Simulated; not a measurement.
# ZnCdSe2 (P3m1): reference runs

Aim: a first look at ZnCdSe2 with PBE, on the cell as given and on a disturbed one.

All numbers are computed with an electronic-structure code; they aren't measurements. Logs are shortened: lines on timing, memory, paths and dates and some standing lists are left out, and cuts for length are marked.

## Step 1: The structure

It takes space group P3m1 (No. 156, trigonal). Conventional cell: a = 4.225 Å, b = 4.225 Å, c = 6.925 Å, α = 90.00°, β = 90.00°, γ = 120.00°. Around Cd (site symmetry 3m) lie 4 Se at 2.64 to 2.69 Å. Se (site symmetry 3m) has 1 Zn at 2.48 Å and 3 Cd at 2.64 Å as nearest neighbours. Around Se (site symmetry 3m) lie 3 Zn at 2.55 Å and 1 Cd at 2.69 Å. Zn (site symmetry 3m) is surrounded by 4 Se at 2.48 to 2.55 Å.

The cell comes from a database or a generator and needn't be the stable form of this composition.

## Step 2: Single point, PBE

input.yaml reads:

```yaml
crystal:
  lattice:
    - [4.2249685155, 0.0, 0.0]
    - [-2.1124842577, 3.6589300646, 0.0]
    - [0.0, 0.0, 6.925334]
  atoms:
    - { symbol: Cd, position: [0.6666666667, 0.3333333333, 0.497138] }
    - { symbol: Se, position: [0.0, 0.0, 0.642196] }
    - { symbol: Se, position: [0.6666666667, 0.3333333333, 0.10854] }
    - { symbol: Zn, position: [0.0, 0.0, 0.000126] }
hamiltonian:
  xc: pbe
  pseudopotentials: { kind: paw }
kpoints:
  mp_grid: { grid: [7, 7, 4] }
scf:
  occupations: { method: fermi_dirac, width: 0.05 }
output:
  forces: true
  stress: true
  eigenvalues: true
  write_density: true
  write_potential: true
  elf: true
  volumetric_format: npy
```

Potentials or basis: built-in PAW.

Run with:

```console
dft run input.yaml --threads 2 --pin off --max-ram 5120MiB --backend cpu --events-out ev --progress --plain --runs-dir out
```

Log:

```text
Warning: RAYON_NUM_THREADS=2 ignored (pool sized by the plan → 2); use --threads N
Engine: dft, x86_64-unknown-linux-gnu
Pseudopotentials: kind: paw
Pseudopotential: Cd, paw, valence charge 20, recommended cutoff 420 eV (normal), Cd.paw
Pseudopotential: Se, paw, valence charge 16, recommended cutoff 420 eV (normal), Se.paw
Pseudopotential: Zn, paw, valence charge 12, recommended cutoff 420 eV (normal), Zn.paw
Functional definition: PBE
  parameter kappa = 0.804
  parameter beta = 0.06672455060314922
  exchange = pbe_x(kappa = kappa, mu = beta*pi^2/3)
  correlation = pbe_c(beta = beta)
Crystal: 4 atoms, lattice volume = 107.058 Å³
Basis set: ecut = 420 eV, 2093 PW (Γ), exchange–correlation on 60×60×96 points (8 copies of the dense FFT grid, shifted against one another)
Bands: 39, of which v1, the nominal top of the filled ones, is band 32 counted from 1 (31 counted from 0)
Symmetry: 6 space group operations
Space group: P3m1 (ITA 156), of the structure as read, at distance tolerance 4.7e-5 Å
k-points: 28 of 196 (time reversal used)
Non-local potential: Cd, projectors of the file, l = 0: 3, l = 1: 2, l = 2: 2, l = 3: 1
Non-local potential: Se, projectors of the file, l = 0: 2, l = 1: 2, l = 2: 3, l = 3: 1
Non-local potential: Zn, projectors of the file, l = 0: 2, l = 1: 2, l = 2: 3, l = 3: 1
PAW form: soft (Blöchl's): semilocal exchange-correlation on the pseudo side does not see the compensation charge
PAW one-centre angular grid: Cd, 590 points (default); XC on 64 Gauss nodes
PAW one-centre angular grid: Se, 590 points (default); XC on 64 Gauss nodes
PAW one-centre angular grid: Zn, 590 points (default); XC on 64 Gauss nodes
Initial density: superposition of atomic densities (neutral atoms: chi_scale 0, normalization atom), corrected by the library's trained network
Initial wavefunctions: pseudopotential atomic-orbital guess
Functional: x = pbe(κ = 0.804, μ = 0.2195149727645171), c = pbe(β = 0.06672455060314922)
SCF iter   1: F=—  HF=-22514.218000 eV  |F-HF|=—  |Δ(HF+E_count)|=         —  Δρ=8.59e-4  dr2=1.61e-3  ethr=1.77e-3  ⟨swp⟩=6.2  Hψ=4097  notcnv=0  defer=3
preconditioner: auto → Resta (q_TF=auto, 2.504 Å⁻¹)  ε∞=4.6  [insulator: Δε(μ)=0.637 eV  Ē_g=11.413 eV  σ=0.050 eV  W_gap=1.00  n_scr=34 (ndim 8)  ℏωp=21.5 eV  f_vac=0.175  D(μ)=0.00/eV (n_scr^D=0)  ε∞_Penn≈4.6]
SCF iter   2: F=—  HF=-22514.218850 eV  |F-HF|=—  |Δ(HF+E_count)|=   8.50e-4  Δρ=5.38e-4  dr2=5.18e-4  ethr=2.51e-6  ⟨swp⟩=2.0  Hψ=1877  notcnv=0  defer=13
SCF iter   3: F=—  HF=-22514.218918 eV  |F-HF|=—  |Δ(HF+E_count)|=   6.81e-5  Δρ=3.45e-4  dr2=8.50e-5  ethr=8.10e-7  ⟨swp⟩=2.0  Hψ=1539  notcnv=0  defer=13
SCF iter   4: F=—  HF=-22514.218888 eV  |F-HF|=—  |Δ(HF+E_count)|=   3.03e-5  Δρ=1.33e-4  dr2=2.22e-5  ethr=1.33e-7  ⟨swp⟩=2.0  Hψ=1347  notcnv=0  defer=13
SCF iter   5: F=—  HF=-22514.218893 eV  |F-HF|=—  |Δ(HF+E_count)|=   5.44e-6  Δρ=6.54e-5  dr2=7.45e-6  ethr=3.47e-8  ⟨swp⟩=2.0  Hψ=1318  notcnv=0  defer=13
SCF iter   6: F=—  HF=-22514.218901 eV  |F-HF|=—  |Δ(HF+E_count)|=   7.57e-6  Δρ=3.39e-5  dr2=1.54e-6  ethr=1.16e-8  ⟨swp⟩=2.0  Hψ=1604  notcnv=0  defer=13
SCF iter   7: F=—  HF=-22514.218902 eV  |F-HF|=—  |Δ(HF+E_count)|=   1.13e-6  Δρ=8.82e-6  dr2=1.19e-7  ethr=2.40e-9  ⟨swp⟩=2.0  Hψ=1902  notcnv=0  defer=13
SCF iter   8: F=-22514.218902 eV  HF=-22514.218902 eV  |F-HF|=1.34e-8  |Δ(HF+E_count)|=   2.24e-7  Δρ=3.24e-6  dr2=1.40e-8  ethr=1.56e-10  ⟨swp⟩=12.0  Hψ=7385  notcnv=0
SCF 1 converged in 8 iterations: F = -22514.218902 eV  dr2 = 1.40e-8
SCF converged after 8 iterations
Free energy (F): -22514.218902 eV
Harris-Foulkes:  -22514.218902 eV  (|F-HF|=1.34e-8)
Internal energy: -22514.218882 eV  (E = F + TS)
E sigma→0 (E₀):  -22514.218892 eV
Entropy (-TS):   -0.000020 eV (-0.005 meV/atom)
Fermi energy:    6.893108 eV
--- Per-component energies (eV) ---
  E_band       = -1307.635392
  E_kinetic    = 871.744714
  E_local      = -11025.742960  (includes V_loc(G=0)·N_el)
  E_nonlocal   = -542.907388
  E_hartree    = 5179.675537
  E_xc         = -521.197114
  E_vxc        = -468.406996  (∫ρ·V_xc dr)
  E_paw        = -9735.295662  (= ΣΔE_a)
  E_vpaw       = -501.674885  (= ΣTr[D̂ρ^β])
  E_aug_tail   = -0.001543  (compensation charges beyond the density's cutoff)
  E_ewald      = -6740.494466
  E_smearing   = -0.000020  (= −TS)
  E_closure    = -0.000000  (closes the sum)
  Σ components = -22514.218902   (vs F -22514.218902, Δ=0.00e0)
--- Forces (eV/Å), atoms counted from 1 ---
  atom   1  Cd    -0.00000000    -0.00000000    -0.09093595
  atom   2  Se     0.00000000     0.00000000     0.00804401
  atom   3  Se     0.00000000     0.00000000     0.04524057
  atom   4  Zn     0.00000000     0.00000000     0.03764168
  max |Σ_I F_I| component: 9.69e-6 eV/Å
--- Stress (GPa, compression-positive) ---
       -0.361047       0.000000       0.000000
        0.000000      -0.361047      -0.000000
        0.000000      -0.000000      -0.101505
  P = ⅓ Tr σ = -0.2745 GPa (-2.745 kbar)
--- Band table (eV; the first three rows and the last of 28) ---
  k-point 0: bands = ["-95.0607", "-56.1319", "-56.1319", "-56.1258", "-40.2714", "-40.2714", "-40.2625", "-40.2625", "-40.2622", "-40.0764", "-40.0693", "-40.0693", "-40.0546", "-40.0546", "-6.1396", "-5.6008", "-1.2876", "-1.2876", "-1.0765", "-0.9847", "-0.9847", "0.1976", "0.1976", "0.3954", "0.4251", "0.4251", "1.9799", "5.6620", "5.6620", "6.3683", "6.5376", "6.5376", "7.1936", "8.7441", "12.2098", "12.2098", "12.4759", "13.6258", "13.6258"]
  k-point 1: bands = ["-95.0607", "-56.1319", "-56.1319", "-56.1258", "-40.2714", "-40.2714", "-40.2625", "-40.2625", "-40.2622", "-40.0764", "-40.0693", "-40.0693", "-40.0546", "-40.0546", "-6.0781", "-5.6697", "-1.2878", "-1.2878", "-1.1303", "-0.9854", "-0.9854", "0.1978", "0.1978", "0.2962", "0.4249", "0.4249", "2.5150", "5.1792", "5.7479", "5.7479", "6.4323", "6.4323", "8.1550", "8.9394", "12.0214", "12.2914", "12.2914", "13.3518", "13.3518"]
  k-point 2: bands = ["-95.0607", "-56.1319", "-56.1319", "-56.1258", "-40.2714", "-40.2714", "-40.2625", "-40.2625", "-40.2622", "-40.0764", "-40.0693", "-40.0693", "-40.0546", "-40.0546", "-5.9816", "-5.7737", "-1.2879", "-1.2879", "-1.1814", "-0.9861", "-0.9861", "0.1979", "0.1979", "0.2280", "0.4248", "0.4248", "3.5991", "3.8432", "5.8722", "5.8722", "6.2886", "6.2886", "8.5587", "9.3010", "11.7758", "12.4309", "12.4309", "13.0464", "13.0464"]
  k-point 27: bands = ["-95.0607", "-56.1321", "-56.1320", "-56.1258", "-40.2714", "-40.2714", "-40.2625", "-40.2625", "-40.2621", "-40.0763", "-40.0693", "-40.0693", "-40.0546", "-40.0545", "-5.5549", "-5.4824", "-1.1954", "-1.0673", "-1.0418", "-0.9847", "-0.7369", "0.2828", "0.3394", "0.3789", "0.4187", "0.5572", "2.0938", "2.5445", "3.9765", "4.3684", "5.2448", "5.4421", "9.9942", "10.2808", "12.0760", "12.2671", "12.8428", "13.2858", "14.2023"]
```

Wall time 7.2 s (2 threads of Intel Xeon at 2.60GHz (Ice Lake), shared host); peak memory 0.48 GiB.

What came out:

```
Free energy            : -22514.2189 eV
Pressure               : -0.3 GPa
Largest force          : 0.091 eV/Å
Band gap on the k mesh : 0.66 eV, direct
```

Forces on the atoms (eV/Å):
```
Cd   0.000  0.000 -0.091
Se   0.000  0.000  0.008
Se   0.000  0.000  0.045
Zn   0.000  0.000  0.038
```

Caveat: odd divisions of the mesh miss points on the zone boundary, where band edges often lie, so the gap on the mesh can be too wide. As with any semilocal functional, this PBE gap is likely too small.

## Step 3: Single point, PBE (atoms moved at random, drawn with an rms of 0.05 Å)

input.yaml reads:

```yaml
crystal:
  lattice:
    - [4.2249685155, 0.0, 0.0]
    - [-2.1124842577, 3.6589300646, 0.0]
    - [0.0, 0.0, 6.925334]
  atoms:
    - { symbol: Cd, position: [0.659689, 0.323555, 0.494906] }
    - { symbol: Se, position: [0.00376, 0.010323, 0.641335] }
    - { symbol: Se, position: [0.665886, 0.331627, 0.108102] }
    - { symbol: Zn, position: [0.000657, 0.010919, -0.00502] }
hamiltonian:
  xc: pbe
  pseudopotentials: { kind: paw }
kpoints:
  mp_grid: { grid: [7, 7, 4] }
scf:
  occupations: { method: fermi_dirac, width: 0.05 }
output:
  forces: true
  stress: true
  eigenvalues: true
```

Potentials or basis: built-in PAW.

Run with:

```console
dft run input.yaml --threads 2 --pin off --max-ram 5120MiB --backend cpu --events-out ev --progress --plain --runs-dir out
```

Log:

```text
Warning: RAYON_NUM_THREADS=2 ignored (pool sized by the plan → 2); use --threads N
[... 10 set-up lines as earlier in the session ...]
Crystal: 4 atoms, lattice volume = 107.058 Å³
Basis set: ecut = 420 eV, 2093 PW (Γ), exchange–correlation on 60×60×96 points (8 copies of the dense FFT grid, shifted against one another)
Bands: 39, of which v1, the nominal top of the filled ones, is band 32 counted from 1 (31 counted from 0)
Symmetry: 1 space group operations
Space group: P1 (ITA 1), of the structure as read, at distance tolerance 4.7e-5 Å
k-points: 99 of 196 (time reversal used)
[... 10 set-up lines as earlier in the session ...]
SCF iter   1: F=—  HF=-22514.199439 eV  |F-HF|=—  |Δ(HF+E_count)|=         —  Δρ=8.79e-4  dr2=1.68e-3  ethr=1.77e-3  ⟨swp⟩=6.3  Hψ=14581  notcnv=0  defer=17
preconditioner: auto → Resta (q_TF=auto, 2.504 Å⁻¹)  ε∞=4.6  [insulator: Δε(μ)=0.631 eV  Ē_g=11.419 eV  σ=0.050 eV  W_gap=1.00  n_scr=34 (ndim 8)  ℏωp=21.5 eV  f_vac=0.175  D(μ)=0.00/eV (n_scr^D=0)  ε∞_Penn≈4.6]
SCF iter   2: F=—  HF=-22514.200258 eV  |F-HF|=—  |Δ(HF+E_count)|=   8.19e-4  Δρ=5.42e-4  dr2=5.20e-4  ethr=2.62e-6  ⟨swp⟩=2.0  Hψ=6676  notcnv=0  defer=33
SCF iter   3: F=—  HF=-22514.200318 eV  |F-HF|=—  |Δ(HF+E_count)|=   5.99e-5  Δρ=3.40e-4  dr2=8.48e-5  ethr=8.12e-7  ⟨swp⟩=2.0  Hψ=5438  notcnv=0
automatic band count: iteration 3 solves 38 bands in place of 39: the levels show a gap, and the empty bands left out lie too high to hold charge; the band table lists the bands solved (type scf.n_extra_bands for more)
SCF iter   4: F=—  HF=-22514.200298 eV  |F-HF|=—  |Δ(HF+E_count)|=   2.02e-5  Δρ=1.31e-4  dr2=2.13e-5  ethr=1.33e-7  ⟨swp⟩=2.0  Hψ=4764  notcnv=0
SCF iter   5: F=—  HF=-22514.200304 eV  |F-HF|=—  |Δ(HF+E_count)|=   6.18e-6  Δρ=6.45e-5  dr2=7.15e-6  ethr=3.32e-8  ⟨swp⟩=2.0  Hψ=4680  notcnv=0
SCF iter   6: F=—  HF=-22514.200312 eV  |F-HF|=—  |Δ(HF+E_count)|=   7.64e-6  Δρ=3.15e-5  dr2=1.34e-6  ethr=1.12e-8  ⟨swp⟩=2.0  Hψ=6183  notcnv=0
SCF iter   7: F=—  HF=-22514.200313 eV  |F-HF|=—  |Δ(HF+E_count)|=   1.03e-6  Δρ=8.81e-6  dr2=1.13e-7  ethr=2.10e-9  ⟨swp⟩=2.0  Hψ=6718  notcnv=0
SCF iter   8: F=-22514.200313 eV  HF=-22514.200313 eV  |F-HF|=1.27e-8  |Δ(HF+E_count)|=   2.15e-7  Δρ=3.37e-6  dr2=1.45e-8  ethr=1.56e-10  ⟨swp⟩=6.6  Hψ=15766  notcnv=0
SCF 1 converged in 8 iterations: F = -22514.200313 eV  dr2 = 1.45e-8
SCF converged after 8 iterations
Free energy (F): -22514.200313 eV
Harris-Foulkes:  -22514.200313 eV  (|F-HF|=1.27e-8)
Internal energy: -22514.200295 eV  (E = F + TS)
E sigma→0 (E₀):  -22514.200304 eV
Entropy (-TS):   -0.000018 eV (-0.004 meV/atom)
Fermi energy:    6.899731 eV
--- Per-component energies (eV) ---
  E_band       = -1307.954768
  E_kinetic    = 871.830146
  E_local      = -11031.203081  (includes V_loc(G=0)·N_el)
  E_nonlocal   = -542.951935
  E_hartree    = 5182.201180
  E_xc         = -521.242659
  E_vxc        = -468.466034  (∫ρ·V_xc dr)
  E_paw        = -9735.237147  (= ΣΔE_a)
  E_vpaw       = -501.567717  (= ΣTr[D̂ρ^β])
  E_aug_tail   = -0.001544  (compensation charges beyond the density's cutoff)
  E_ewald      = -6737.595255
  E_smearing   = -0.000018  (= −TS)
  E_closure    = -0.000000  (closes the sum)
  Σ components = -22514.200313   (vs F -22514.200313, Δ=0.00e0)
--- Forces (eV/Å), atoms counted from 1 ---
  atom   1  Cd     0.02048520     0.29860428    -0.09224004
  atom   2  Se    -0.01659072    -0.32724465    -0.08521234
  atom   3  Se    -0.07880555     0.14932933    -0.02791050
  atom   4  Zn     0.07491075    -0.12068772     0.20535231
  max |Σ_I F_I| component: 1.06e-5 eV/Å
--- Stress (GPa, compression-positive) ---
        0.332074      -0.041688      -0.088305
       -0.041688      -1.103364      -0.261165
       -0.088305      -0.261165       0.330460
  P = ⅓ Tr σ = -0.1469 GPa (-1.469 kbar)
--- Band table (eV; the first three rows and the last of 99) ---
  k-point 0: bands = ["-95.0838", "-56.1571", "-56.1547", "-56.1474", "-40.2439", "-40.2420", "-40.2389", "-40.2351", "-40.2336", "-40.1058", "-40.1019", "-40.0912", "-40.0793", "-40.0787", "-6.1433", "-5.6051", "-1.3339", "-1.2817", "-1.1044", "-1.0097", "-1.0045", "0.2106", "0.2332", "0.3954", "0.4349", "0.4370", "1.9339", "5.5867", "5.7561", "6.3505", "6.5048", "6.5573", "7.2065", "8.7769", "12.1676", "12.2872", "12.4842", "13.4997"]
  k-point 1: bands = ["-95.0838", "-56.1571", "-56.1547", "-56.1474", "-40.2439", "-40.2420", "-40.2389", "-40.2351", "-40.2336", "-40.1058", "-40.1019", "-40.0912", "-40.0793", "-40.0787", "-6.0808", "-5.6752", "-1.3340", "-1.2820", "-1.1588", "-1.0102", "-1.0055", "0.2103", "0.2334", "0.2931", "0.4349", "0.4367", "2.4743", "5.1589", "5.6851", "5.8410", "6.3819", "6.4579", "8.1905", "8.9510", "12.0332", "12.2398", "12.3880", "13.2284"]
  k-point 2: bands = ["-95.0838", "-56.1571", "-56.1547", "-56.1473", "-40.2439", "-40.2420", "-40.2389", "-40.2351", "-40.2336", "-40.1058", "-40.1019", "-40.0912", "-40.0793", "-40.0787", "-5.9810", "-5.7826", "-1.3341", "-1.2826", "-1.2103", "-1.0108", "-1.0063", "0.2098", "0.2230", "0.2345", "0.4350", "0.4364", "3.5455", "3.8357", "5.8371", "5.9671", "6.2027", "6.3191", "8.6200", "9.2933", "11.7824", "12.3699", "12.5605", "12.9176"]
  k-point 98: bands = ["-95.0838", "-56.1572", "-56.1549", "-56.1473", "-40.2439", "-40.2419", "-40.2389", "-40.2351", "-40.2336", "-40.1058", "-40.1020", "-40.0912", "-40.0793", "-40.0787", "-5.7057", "-5.4890", "-1.1979", "-1.1188", "-1.0681", "-0.9941", "-0.9082", "0.2864", "0.3040", "0.4006", "0.4380", "0.4891", "2.2847", "2.9862", "4.1578", "4.5715", "5.4083", "5.5519", "9.8309", "10.4290", "11.4020", "12.2304", "12.8837", "13.4488"]
```

Run time: 14 s. Hardware: 2 threads of Intel Xeon at 2.60GHz (Ice Lake), shared host; peak memory 0.63 GiB.

Results:

* Free energy: -22514.2003 eV
* Pressure: -0.1 GPa
* Largest force: 0.339 eV/Å
* Band gap on the k mesh: 0.65 eV, direct

Forces in eV/Å, atoms in the order of the input:
```
Cd   0.020  0.299 -0.092
Se  -0.017 -0.327 -0.085
Se  -0.079  0.149 -0.028
Zn   0.075 -0.121  0.205
```

Stress tensor (GPa, compression positive):
```
 0.33 -0.04 -0.09
-0.04 -1.10 -0.26
-0.09 -0.26  0.33
```

Caveat: odd divisions of the mesh miss points on the zone boundary, where band edges often lie, so the gap on the mesh can be too wide.
